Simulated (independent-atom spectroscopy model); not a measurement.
# Ion backscattering of Cs₂HfI₆

Material: Cs₂HfI₆, density 5.119 g/cm³ (from a cell in the Crystallography Open Database). Calculated for a thin film: kinematic factor at the mean atomic weight, Rutherford cross section in the laboratory frame with L'Ecuyer screening, area = atoms × cross section. Energy loss, isotope splitting and nuclear resonances are left out, resolution is ideal, and atoms about as light as the ion give no peak.

Conditions: 2 MeV ⁷Li ions, scattering angle 160°.

```
energy (keV)  assignment  relative intensity  kinematic factor  cross section (b/sr)
        1614           I               100.0            0.8068                  8.52
        1629          Cs                35.9            0.8147                  9.18
        1717          Hf                30.6            0.8585                  15.7
```

Q: How do the shares of the listed intensity compare with the atomic fractions?

A: I: 60.1 % of the intensity, 66.7 % of the atoms; Cs: 21.6 % of the intensity, 22.2 % of the atoms; Hf: 18.4 % of the intensity, 11.1 % of the atoms. The Rutherford cross section grows roughly as Z².
